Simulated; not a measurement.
# NbRu: elastic constants with PBEsol

Crystal: NbRu.

```
Ru Nb
1.0
     3.00000    0.00000    0.00000
     0.00000    3.00000    0.00000
     0.00000    0.00000    3.38000
Ru Nb
1 1
Direct
  0.50000 0.50000 0.50000
  0.00000 0.00000 0.00000
```

```
Program             : unnamed code
Task                : elastic constants
Functional          : PBEsol
Potentials or basis : built-in PAW
Cutoff              : 420 eV (not typed: the program's choice for these potentials)
k mesh              : 8 × 8 × 8
Occupations         : fermi-dirac, width 0.05 eV
Spin                : no spin polarisation
Atoms under strain  : clamped
```

```
Pressure               : 4.3 GPa
Band gap on the k mesh : none (metal or under the smearing width)
Voigt bulk modulus     : 273 GPa
```

Stress tensor (GPa, compression positive):
```
4.50 0.00 0.00
0.00 4.50 0.00
0.00 0.00 3.80
```

Levels at points of the mesh, in eV from the Fermi level:
| k point | band 10 | band 11 | band 12 | band 13 | band 14 | band 15 | band 16 | band 17 | band 18 | band 19 |
| --- | --- | --- | --- | --- | --- | --- | --- | --- | --- | --- |
| (0.00, 0.00, 0.00) | -5.97 | -5.71 | -2.39 | -2.39 | -1.37 | 0.22 | 1.71 | 3.83 | 4.04 | 4.04 |
| (0.00, 0.00, -0.50) | -4.40 | -4.00 | -2.69 | -1.67 | -1.67 | -0.67 | 0.16 | 0.60 | 0.60 | 2.57 |
| (0.00, -0.50, 0.00) | -3.74 | -3.59 | -2.54 | -2.17 | -1.87 | -1.14 | -0.95 | 0.23 | 1.96 | 2.13 |
| (0.00, -0.50, -0.50) | -5.54 | -3.44 | -3.43 | -0.92 | 0.74 | 0.76 | 1.11 | 1.29 | 3.69 | 3.98 |
| (-0.50, -0.50, 0.00) | -5.71 | -4.70 | -4.70 | 0.51 | 1.29 | 2.10 | 2.10 | 2.86 | 4.39 | 4.39 |
| (-0.50, -0.50, -0.50) | -3.34 | -3.18 | -3.18 | -2.58 | -2.58 | -0.30 | 0.54 | 3.20 | 4.47 | 7.94 |

Elastic tensor in Voigt notation (GPa, ions clamped, in the Cartesian axes of the cell as first typed):
```
366 258 200   0   0   0
258 366 200   0   0   0
199 199 415   0   0   0
  0   0   0  52   0   0
  0   0   0   0  52   0
  0   0   0   0   0  70
```

Run time: 22 s on 2 threads of AMD EPYC 7R43 64-Core Processor (Zen 3), on a shared host, peak memory 0.43 GiB.

Caveat: the cell is more than 3 GPa from zero pressure, which shifts response properties; elastic constants of metals need much finer meshes, so these are rough; the PAW data sets come from PBE, with cores solved anew for the run's functional, which leaves a small shift of forces and pressure.
